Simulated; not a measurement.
# ZrPRu (P-62m): relaxation of cell and atoms with PBEsol

Aim: the relaxation of cell and atoms of ZrPRu with PBEsol.

Everything below comes from runs of the program. Logs are shortened: lines on timing, memory, paths and dates and some standing lists are left out, and cuts for length are marked.

### Step 1. Starting point

Symmetry: P-62m, No. 189, hexagonal system. The conventional cell has a = 6.454 Å, b = 6.454 Å, c = 3.801 Å, α = 90.00°, β = 90.00°, γ = 120.00°. Ru (site symmetry m2m) has 4 P at 2.47 to 2.49 Å and 2 Ru at 2.73 Å as nearest neighbours. Zr (site symmetry m2m) is surrounded by 5 P at 2.68 to 2.72 Å and 6 Ru at 2.90 to 3.01 Å. Around P (site symmetry -62m) lie 6 Ru at 2.47 Å and 3 Zr at 2.68 Å. P (site symmetry -6) is surrounded by 3 Ru at 2.49 Å and 6 Zr at 2.72 Å.

The cell is a database's computed one.

### Step 2. Relaxation of cell and atoms, PBEsol

Input file input.yaml:

```yaml
crystal:
  lattice:
    - [6.4543810399, 0.0, 0.0]
    - [-3.22719052, 5.5896579463, 0.0]
    - [0.0, 0.0, 3.80104855]
  atoms:
    - { symbol: Ru, position: [0.0, 0.24439269, 0.5] }
    - { symbol: Ru, position: [0.24439269, 0.0, 0.5] }
    - { symbol: Ru, position: [0.75560731, 0.75560731, 0.5] }
    - { symbol: Zr, position: [0.0, 0.58407478, 0.0] }
    - { symbol: Zr, position: [0.58407478, 0.0, 0.0] }
    - { symbol: Zr, position: [0.41592522, 0.41592522, 0.0] }
    - { symbol: P, position: [0.0, 0.0, 0.0] }
    - { symbol: P, position: [0.3333333333, 0.6666666667, 0.5] }
    - { symbol: P, position: [0.6666666667, 0.3333333333, 0.5] }
hamiltonian:
  xc: pbesol
  pseudopotentials: { kind: paw }
kpoints:
  mp_grid: { grid: [5, 5, 7] }
scf:
  occupations: { method: fermi_dirac, width: 0.05 }
output:
  forces: true
  stress: true
  eigenvalues: true
relax:
  f_tol: 0.01
  max_steps: 40
  cell: { stress_tol: 0.05 }
```

Potentials or basis: built-in PAW.

Started as:

```sh
$ dft run input.yaml --threads 4 --pin off --max-ram 11264MiB --backend cpu --events-out ev --progress --plain --runs-dir out
```

What it wrote:

```text
Warning: RAYON_NUM_THREADS=4 ignored (pool sized by the plan → 4); use --threads N
Engine: dft, x86_64-unknown-linux-gnu
Pseudopotentials: kind: paw
Pseudopotential: Ru, paw, valence charge 16, recommended cutoff 420 eV (normal), Ru.paw
Pseudopotential: Zr, paw, valence charge 12, recommended cutoff 420 eV (normal), Zr.paw
Pseudopotential: P, paw, valence charge 5, recommended cutoff 420 eV (normal), P.paw
Functional definition: PBEsol
  exchange = pbesol_x
  correlation = pbesol_c
Crystal: 9 atoms, lattice volume = 137.133 Å³
Basis set: ecut = 420 eV, 2725 PW (Γ), exchange–correlation on 90×90×54 points (8 copies of the dense FFT grid, shifted against one another)
Bands: 60, of which v1, the nominal top of the filled ones, is band 50 counted from 1 (49 counted from 0)
Symmetry: 12 space group operations
Space group: P-62m (ITA 189), of the structure as read, at distance tolerance 5.2e-5 Å
k-points: 20 of 175 (time reversal used)
Non-local potential: Ru, projectors of the file, l = 0: 3, l = 1: 2, l = 2: 2, l = 3: 1
Non-local potential: Zr, projectors of the file, l = 0: 3, l = 1: 2, l = 2: 2, l = 3: 2
Non-local potential: P, projectors of the file, l = 0: 2, l = 1: 2, l = 2: 2
PAW form: soft (Blöchl's): semilocal exchange-correlation on the pseudo side does not see the compensation charge
PAW frozen core: Ru, regenerated for the run's functional, and the local potential with it (the file was generated under x = pbe(κ = 0.804, μ = 0.2195149727645171), c = pbe(β = 0.06672455060314922))
PAW frozen core: Zr, regenerated for the run's functional, and the local potential with it (the file was generated under x = pbe(κ = 0.804, μ = 0.2195149727645171), c = pbe(β = 0.06672455060314922))
PAW frozen core: P, regenerated for the run's functional, and the local potential with it (the file was generated under x = pbe(κ = 0.804, μ = 0.2195149727645171), c = pbe(β = 0.06672455060314922))
PAW one-centre angular grid: Ru, 590 points (default); XC on 64 Gauss nodes
PAW one-centre angular grid: Zr, 590 points (default); XC on 64 Gauss nodes
PAW one-centre angular grid: P, 110 points (default); XC on 64 Gauss nodes
Initial density: superposition of atomic densities (neutral atoms: chi_scale 0, normalization atom), corrected by the library's trained network
Initial wavefunctions: pseudopotential atomic-orbital guess
Functional: x = pbesol(κ = 0.804, μ = 0.12345679012345678), c = pbesol(β = 0.046)
SCF iter   1: F=—  HF=-32066.331593 eV  |F-HF|=—  |Δ(HF+E_count)|=         —  Δρ=5.23e-3  dr2=1.89e-2  ethr=1.77e-3  ⟨swp⟩=6.1  Hψ=4190  notcnv=0  defer=1
preconditioner: auto → Kerker (q_TF=auto, 2.584 Å⁻¹)  [metal: Δε(μ)=0.010 eV  Ē_g=6.105 eV  σ=0.050 eV  W_gap=0.05  n_scr=44 (ndim 8)  ℏωp=22.6 eV  f_vac=0.000  D(μ)=7.38/eV (n_scr^D=68)]
SCF iter   2: F=—  HF=-32066.329705 eV  |F-HF|=—  |Δ(HF+E_count)|=   1.89e-3  Δρ=2.79e-3  dr2=5.84e-3  ethr=1.91e-5  ⟨swp⟩=2.6  Hψ=2302  notcnv=0  defer=5
SCF iter   3: F=—  HF=-32066.328756 eV  |F-HF|=—  |Δ(HF+E_count)|=   9.49e-4  Δρ=4.95e-4  dr2=5.11e-4  ethr=5.90e-6  ⟨swp⟩=2.0  Hψ=1588  notcnv=0  defer=5
SCF iter   4: F=—  HF=-32066.328687 eV  |F-HF|=—  |Δ(HF+E_count)|=   6.88e-5  Δρ=1.53e-4  dr2=4.51e-5  ethr=5.16e-7  ⟨swp⟩=2.0  Hψ=1591  notcnv=0  defer=5
SCF iter   5: F=—  HF=-32066.328650 eV  |F-HF|=—  |Δ(HF+E_count)|=   3.67e-5  Δρ=8.22e-5  dr2=9.43e-6  ethr=4.56e-8  ⟨swp⟩=2.2  Hψ=2090  notcnv=0  defer=5
SCF iter   6: F=—  HF=-32066.328648 eV  |F-HF|=—  |Δ(HF+E_count)|=   2.30e-6  Δρ=1.93e-5  dr2=6.80e-7  ethr=9.53e-9  ⟨swp⟩=2.0  Hψ=1596  notcnv=0  defer=5
SCF iter   7: F=-32066.328648 eV  HF=-32066.328648 eV  |F-HF|=1.24e-8  |Δ(HF+E_count)|=   1.74e-7  Δρ=3.04e-6  dr2=1.79e-8  ethr=1.01e-10  ⟨swp⟩=8.5  Hψ=4810  notcnv=0
SCF 1 converged in 7 iterations: F = -32066.328648 eV  dr2 = 1.79e-8
relax step   1: F+E_penalty+E_count = -32066.32864794 eV  Δ(F+E_penalty+E_count) = +0.000e0 eV  max|allowed force component| = 5.911e-2 eV/Å  Δτ_max = 0.0000 Å  P = -4.716 GPa  Ω = 137.133 Å³  (7 SCF iters, dr2 threshold 1.00e-7 eV, accepted)
Crystal: 9 atoms, lattice volume = 131.657 Å³
Basis set: ecut = 420 eV, 2593 PW (Γ), exchange–correlation on 90×90×54 points (8 copies of the dense FFT grid, shifted against one another)
Initial density: handed on by an earlier stage of this run
Initial wavefunctions: those handed on with the density
[... 63 lines left out ...]
SCF 6 converged in 8 iterations: F = -32066.372581 eV  dr2 = 2.53e-16
relax step   6: F+E_penalty+E_count = -32066.37258131 eV  Δ(F+E_penalty+E_count) = +7.231e-4 eV  max|allowed force component| = 5.047e-3 eV/Å  Δτ_max = 0.0000 Å  P = -0.001 GPa  Ω = 134.215 Å³  stress off target by 2.18e-2 GPa  SCF on the basis re-selected at this cell (its energy is not comparable with the rows above)  (8 SCF iters)
basis re-selected at this cell: Δ(F+E_penalty+E_count) = +7.231e-4 eV, ΔP = -0.001 GPa vs the last step (what re-selecting the basis moved, of the pressure what is left beyond the Pulay correction that the steps carried, after the strain that the cell walked since its last selection, with what the two solves' SCF thresholds leave and, on support functions, any second-order correction that the steps lacked; it is no measure of the basis error at this ecutwfc). This SCF's stress stands 2.18e-2 GPa from its target on what of the cell is left free (relax.cell.stress_tol is 5.00e-2 GPa) and its largest allowed force component is 5.05e-3 eV/Å (relax.f_tol is 1.00e-2 eV/Å): within both
SCF converged after 8 iterations
Free energy (F): -32066.372581 eV
Harris-Foulkes:  -32066.372581 eV  (|F-HF|=3.64e-12)
Internal energy: -32066.316581 eV  (E = F + TS)
E sigma→0 (E₀):  -32066.344581 eV
Entropy (-TS):   -0.056000 eV (-6.222 meV/atom)
Fermi energy:    18.352452 eV
--- Per-component energies (eV) ---
  E_band       = -384.705203
  E_kinetic    = 2784.606763
  E_local      = -6824.812675  (includes V_loc(G=0)·N_el)
  E_nonlocal   = 1378.552405
  E_hartree    = 2351.502180
  E_xc         = -1247.901795
  E_vxc        = -1489.141505  (∫ρ·V_xc dr)
  E_paw        = -20562.518601  (= ΣΔE_a)
  E_vpaw       = -936.914073  (= ΣTr[D̂ρ^β])
  E_aug_tail   = -0.000479  (compensation charges beyond the density's cutoff)
  E_ewald      = -9947.139717
  E_core_change = 1.395337  (= ΣΔE_core)
  E_smearing   = -0.056000  (= −TS)
  E_closure    = -0.000000  (closes the sum)
  Σ components = -32066.372581   (vs F -32066.372581, Δ=0.00e0)
--- Forces (eV/Å), atoms counted from 1 ---
  atom   1  Ru     0.00252364    -0.00437107     0.00000000
  atom   2  Ru    -0.00504728    -0.00000000     0.00000000
  atom   3  Ru     0.00252364     0.00437107     0.00000000
  atom   4  Zr    -0.00043198     0.00074821     0.00000000
  atom   5  Zr     0.00086395     0.00000000     0.00000000
  atom   6  Zr    -0.00043198    -0.00074821     0.00000000
  atom   7  P     -0.00000000     0.00000000     0.00000000
  atom   8  P      0.00000000     0.00000000     0.00000000
  atom   9  P     -0.00000000    -0.00000000     0.00000000
  max |Σ_I F_I| component: 6.05e-17 eV/Å
--- Stress (GPa, compression-positive) ---
        0.009633       0.000000      -0.000000
        0.000000       0.009633      -0.000000
       -0.000000      -0.000000      -0.021787
  P = ⅓ Tr σ = -0.0008 GPa (-0.008 kbar)
--- Band table (eV; the first three rows and the last of 20) ---
  k-point 0: bands = ["-54.2135", "-54.1725", "-54.1725", "-30.4498", "-30.4041", "-30.4041", "-24.6392", "-24.3968", "-24.3968", "-24.2223", "-24.2223", "-24.1741", "-24.1509", "-24.1009", "-24.1009", "-8.8898", "-8.6756", "-8.6756", "-8.5953", "-8.5304", "-8.5304", "-8.4738", "-8.3699", "-8.3699", "5.4830", "6.6449", "7.4666", "12.1058", "12.1058", "12.2225", "12.8107", "12.8107", "13.3544", "13.7469", "14.1643", "14.1643", "14.7977", "14.7977", "15.3552", "15.4781", "15.4781", "16.0922", "16.0922", "16.1146", "16.3010", "16.3010", "17.8352", "18.2331", "18.2331", "18.3850", "18.8324", "19.1590", "19.1590", "19.5886", "19.8465", "19.8465", "20.6269", "21.1251", "21.1251", "21.4678"]
  k-point 1: bands = ["-54.2134", "-54.1724", "-54.1724", "-30.4489", "-30.4024", "-30.4024", "-24.6388", "-24.3976", "-24.3976", "-24.2220", "-24.2220", "-24.1738", "-24.1531", "-24.1042", "-24.1042", "-8.8835", "-8.6708", "-8.6708", "-8.6307", "-8.5543", "-8.5543", "-8.4732", "-8.3680", "-8.3680", "5.6773", "6.7184", "7.3387", "12.1693", "12.2944", "12.2944", "12.9516", "12.9516", "13.5139", "13.5420", "13.9786", "13.9786", "14.7892", "14.7892", "15.1264", "15.1264", "15.1669", "15.8482", "16.0684", "16.0684", "16.8739", "16.8739", "17.9870", "18.2177", "18.3365", "18.3365", "18.9330", "19.0636", "19.0636", "19.8380", "19.8894", "19.8894", "20.2880", "20.7401", "20.7401", "21.1323"]
  k-point 2: bands = ["-54.2132", "-54.1722", "-54.1722", "-30.4468", "-30.3987", "-30.3987", "-24.6380", "-24.3993", "-24.3993", "-24.2212", "-24.2212", "-24.1731", "-24.1582", "-24.1115", "-24.1115", "-8.8691", "-8.7091", "-8.6602", "-8.6602", "-8.6074", "-8.6074", "-8.4719", "-8.3636", "-8.3636", "6.1561", "6.8973", "7.0720", "12.0566", "12.7184", "12.7184", "12.7903", "13.1620", "13.1620", "13.5548", "13.5548", "13.8567", "14.9410", "14.9410", "14.9445", "15.0864", "15.0864", "15.8415", "16.2103", "16.2103", "17.0704", "17.0704", "17.4726", "18.0966", "18.3388", "18.3388", "18.9717", "19.1631", "19.1631", "19.4131", "19.8928", "19.8928", "20.2789", "20.2789", "20.6588", "22.0700"]
  k-point 19: bands = ["-54.2129", "-54.1721", "-54.1720", "-30.4251", "-30.4152", "-30.3965", "-24.6360", "-24.4001", "-24.3983", "-24.2247", "-24.2231", "-24.1702", "-24.1679", "-24.1153", "-24.1139", "-8.7475", "-8.7170", "-8.6949", "-8.6681", "-8.6582", "-8.5838", "-8.4836", "-8.4741", "-8.4025", "6.6442", "6.9494", "7.0284", "11.2247", "12.2862", "12.4583", "13.1784", "13.2157", "13.4997", "13.5866", "13.7618", "13.9433", "15.1545", "15.4390", "15.4866", "15.6252", "15.7238", "15.9184", "15.9344", "16.2903", "16.3633", "16.7158", "16.8852", "16.9142", "17.5605", "17.5655", "18.9194", "19.6268", "20.1910", "20.3801", "20.4599", "20.7695", "20.7936", "21.3905", "21.3916", "21.6782"]
--- Relaxed structure (5 steps of the walk, 5 accepted, 1 SCFs on fresh bases) ---
  F+E_penalty+E_count = -32066.37258131 eV   max|allowed force component| = 5.047e-3 eV/Å   (the final SCF, on the basis selected at the relaxed cell)
  cell:  # Å, volume = 134.2147 Å³
    - [6.4104002820086174, 2.8671011483385756e-11, -4.0175635268148955e-35]
    - [-3.2052001410291378, 5.551569492632057, 1.2446717990181574e-34]
    - [-2.3659827214844448e-35, 7.097948164453335e-35, 3.7713694321816185]
  atoms:
    - { symbol: Ru, position: [-2.7755575615628914e-17, 0.24428710306936516, 0.5] }
    - { symbol: Ru, position: [0.24428710306936516, 1.4760465103421416e-20, 0.5] }
    - { symbol: Ru, position: [0.7557128969306349, 0.7557128969306348, 0.5] }
    - { symbol: Zr, position: [-1.1102230246251565e-16, 0.5840424244784413, -5.345529420184391e-51] }
    - { symbol: Zr, position: [0.5840424244784415, 1.7528285951980404e-20, 0.0] }
    - { symbol: Zr, position: [0.41595757552155865, 0.4159575755215587, 0.0] }
    - { symbol: P, position: [-9.38048934776129e-21, 1.495152624116207e-20, -7.24454326306137e-71] }
    - { symbol: P, position: [0.33333333333333326, 0.6666666666666667, 0.5] }
    - { symbol: P, position: [0.6666666666666667, 0.33333333333333326, 0.5] }
```

Run time: 73 s. Hardware: 4 threads of AMD EPYC, shared host; peak memory 0.64 GiB.

Results:

```
Free energy                            : -32066.3726 eV
Relaxed volume                         : 14.91 Å³/atom
Relaxed cell                           : a = 6.410 Å, b = 6.410 Å, c = 3.771 Å, α = 90.00°, β = 90.00°, γ = 120.00°
Space group after relaxing (to 0.05 Å) : P-62m (No. 189)
Energy gained by relaxing              : 4.9 meV/atom
Ionic steps                            : 6
Pressure after relaxing                : 0.0 GPa
Largest force after relaxing           : 0.005 eV/Å
Band gap on the k mesh                 : none (metal or under the smearing width)
```

Forces on the atoms (eV/Å):
```
Ru   0.003 -0.004  0.000
Ru  -0.005  0.000  0.000
Ru   0.003  0.004  0.000
Zr   0.000  0.001  0.000
Zr   0.001  0.000  0.000
Zr   0.000 -0.001  0.000
P    0.000  0.000  0.000
P    0.000  0.000  0.000
P    0.000  0.000  0.000
```

Step by step:
```
step  energy change (eV)  largest force (eV/Å)  volume (Å³)
   1              0.0000                0.0591       137.13
   2             -0.0089                0.0626       131.66
   3             -0.0444                0.0305       134.30
   4             -0.0446                0.0029       134.21
   5             -0.0447                0.0050       134.21
   6             -0.0439                0.0050       134.21
```

Final structure:
```yaml
crystal:
  lattice:
    - [6.41040, 0.00000, 0.00000]
    - [-3.20520, 5.55157, 0.00000]
    - [0.00000, 0.00000, 3.77137]
  atoms:
    - { symbol: Ru, position: [0.00000, 0.24429, 0.50000] }
    - { symbol: Ru, position: [0.24429, 0.00000, 0.50000] }
    - { symbol: Ru, position: [0.75571, 0.75571, 0.50000] }
    - { symbol: Zr, position: [0.00000, 0.58404, 0.00000] }
    - { symbol: Zr, position: [0.58404, 0.00000, 0.00000] }
    - { symbol: Zr, position: [0.41596, 0.41596, 0.00000] }
    - { symbol: P, position: [0.00000, 0.00000, 0.00000] }
    - { symbol: P, position: [0.33333, 0.66667, 0.50000] }
    - { symbol: P, position: [0.66667, 0.33333, 0.50000] }
```

Caveat: the plane-wave basis is chosen anew once the cell has moved, so the energies of steps on either side of that aren't comparable; the PAW data sets come from PBE, with cores solved anew for the run's functional, which leaves a small shift of forces and pressure.
